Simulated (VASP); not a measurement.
Set up this calculation in VASP 6.6.1, as the native input.

```
Task                   : relaxation of cell and atoms
Functional             : PBE
Dispersion             : D3(BJ)
Potentials or basis    : VASP PAW PBE potentials, release 64 (V_sv, S)
Cutoff                 : 600 eV
k mesh                 : 9 × 9 × 5
Occupations            : gaussian, width 0.03 eV
Spin                   : collinear spin, ferromagnetic start
Starting moments       : [-2.0, 0.0, 0.0] μB
Further INCAR settings : ALGO = Normal; EDIFF = 1e-07; AMIX = 0.2; BMIX = 0.0001; IBRION = 2; EDIFFG = -0.005; NSW = 90; ISIF = 3
```

The structure of VS2 lies in POSCAR:

```
VS2                                     
1.0
    3.1385515848     -0.0000000002      0.0000000000
   -1.5692757878      2.7180654027     -0.0000000000
    0.0000000000      0.0000000000      5.6179684193
  V               S             
     1     2
Direct
     1.0000000000000000    0.0000000000000000    0.0000000000000000
     0.6666666699999979    0.3333333300000021    0.7388656736296636
     0.3333333300000021    0.6666666699999979    0.2611343263703365
```

The cell is a database's computed one.

One way to write it, as run:

INCAR

```
  PREC = Accurate
  ENCUT = 600
  EDIFF = 1E-7
  ISMEAR = 0
  SIGMA = 0.03
  LREAL = F
  LASPH = T
  NELM = 150
  ALGO = Normal
  ISIF = 3
  LWAVE = F
  LCHARG = F
  ISPIN = 2
  MAGMOM = -2 0 0
  LORBIT = 11
  LMAXMIX = 4
  GGA = PE
  IVDW = 12
  IBRION = 2
  NSW = 90
  EDIFFG = -0.005
  AMIX = 0.2
  BMIX = 1E-4
  AMIX_MAG = 0.8
  BMIX_MAG = 1E-4
```

KPOINTS

```
regular mesh
0
Gamma
  9 9 5
```

Potentials or basis: VASP PAW PBE potentials, release 64 (V_sv, S).

The run is started by

```bash
$ cat potpaw_PBE.64/V_sv/POTCAR potpaw_PBE.64/S/POTCAR > POTCAR
$ mpirun -np 1 vasp_std > vasp.out
```

Results of the run:

```yaml
Relaxed_volume: 15.97 Å³/atom
Relaxed_cell: a = 3.138 Å, b = 3.138 Å, c = 5.618 Å, α = 90.00°, β = 90.00°, γ = 120.00°
Space_group_after_relaxing_to_0.05_Å: P-3m1 (No. 164)
Energy_gained_by_relaxing: 0.0 meV/atom
Ionic_steps: 3
Pressure_after_relaxing: 0.0 GPa
Band_gap_on_the_k_mesh: none (metal or under the smearing width)
Net_moment: 0.00 μB per cell
Valence_electrons_inside_the_program's_atomic_spheres: V 11.61; S 3.70
Dispersion_energy_per_atom: -0.438 eV
```

Caveat: pairwise dispersion overbinds metals, which lowers pressure and volume.

Wall time 2.4 min on 1 thread of Intel(R) Xeon(R) Platinum 8559C (Emerald Rapids) (shared host), peak memory 0.27 GiB.
